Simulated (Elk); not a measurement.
# CsAu under changes of volume

One of the cells (38.600 Å³/atom); the others are scaled copies at fixed shape and fractional positions:

```
Au Cs
1.0
     4.25800    0.00000    0.00000
     0.00000    4.25800    0.00000
     0.00000    0.00000    4.25800
Au Cs
1 1
Direct
  0.00000 0.00000 0.00000
  0.50000 0.50000 0.50000
```

- Program: Elk 11.2.3 (patched build)
- Functional: PBEsol
- Potentials or basis: APW+lo converged
- rgkmax: 10
- k mesh: 6 × 6 × 6
- Occupations: fermi-dirac, width 0.05 eV
- Spin: no spin polarisation

```csv
volume (Å³/atom),energy over the lowest point (meV/atom),gap on the mesh (eV)
36.284,0.00,0.81
37.056,?,?
37.828,3.53,0.87
38.600,7.11,0.90
39.372,11.65,0.93
40.144,17.12,0.96
40.916,23.32,0.99
```

Problem. What does the run at 37.056 Å³/atom give?

Solution. Energy over the lowest point 1.11 meV/atom; gap on the mesh 0.84 eV.

Worked out: A Birch-Murnaghan fit of order 3 (a polynomial in V^(-2/3)) to the other rows has its minimum at 36.08 Å³/atom, just outside them, with B0 = V·E''(V) = 14.9 GPa and B' = 5.1. It gives 1.11 meV/atom at 37.056 Å³/atom, against the run's 1.11. A straight line through the other rows of the gap, of slope 1.5 eV per unit of ln V, gives 0.84 eV, against the run's 0.84.

Energies are extrapolated to zero smearing.

Caveats: spin-orbit coupling is left out, which moves the levels of the heavy elements.

A mesh can miss the band edges.

Timing: 7 timed runs behind this (PBEsol equation of state; inputs of 2 atoms) needed 42 to 47 s of wall time each (median 44 s), on 2 threads of Arm Neoverse V1. Launch command: `OMP_NUM_THREADS=2 elk`. The hosts were shared, so the times are rough.
